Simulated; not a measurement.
Crystal: Li3Pb.

```
Pb Li
1.0
     0.00000    3.34350    3.34350
     3.34350    0.00000    3.34350
     3.34350    3.34350    0.00000
Pb Li
1 3
Direct
  0.00000 0.00000 0.00000
  0.75000 0.75000 0.75000
  0.25000 0.25000 0.25000
  0.50000 0.50000 0.50000
```

| Quantity | Value |
| --- | --- |
| Program | unnamed code |
| Task | single point |
| Functional | PBE |
| Potentials or basis | built-in PAW |
| Cutoff | 420 eV (not typed: the program's choice for these potentials) |
| k mesh | 7 × 7 × 7 |
| Occupations | fermi-dirac, width 0.05 eV |
| Spin | no spin polarisation |

On this cell: pressure 0.2 GPa; largest force zero by symmetry; band gap on the k mesh none (metal or under the smearing width).

The same run follows on a disturbed copy (atoms moved at random, drawn with an rms of 0.05 Å):

```
Pb Li
1.0
     0.00000    3.34350    3.34350
     3.34350    0.00000    3.34350
     3.34350    3.34350    0.00000
Pb Li
1 3
Cartesian
  0.0166 0.0253 -0.0042
  5.0356 5.0014 5.0279
  1.7074 1.6793 1.6435
  3.3538 3.3859 3.3650
```

Q: What does the disturbed cell give?

A: The energy (extrapolated to zero smearing) moves by +1.2 meV/atom; pressure 0.2 GPa; largest force 0.096 eV/Å; band gap on the k mesh none (metal or under the smearing width).

Forces on the atoms (eV/Å):
```
Pb   0.028 -0.078 -0.004
Li  -0.009  0.093 -0.020
Li  -0.046  0.048  0.068
Li   0.026 -0.064 -0.044
```

Stress tensor (GPa, compression positive):
```
 0.18  0.07 -0.05
 0.07  0.16 -0.02
-0.05 -0.02  0.18
```

Timing: of two timed runs behind this (PBE single point; inputs of 4 atoms), the shorter needed 1.1 s of wall time and the longer 14 s, on 2 threads of Arm Neoverse V2. Launch command: `dft run input.yaml --threads 2 --pin off --max-ram 5120MiB --backend cpu --events-out ev --progress --plain --runs-dir out`. The hosts were shared, so the times are rough. The program was a development build.
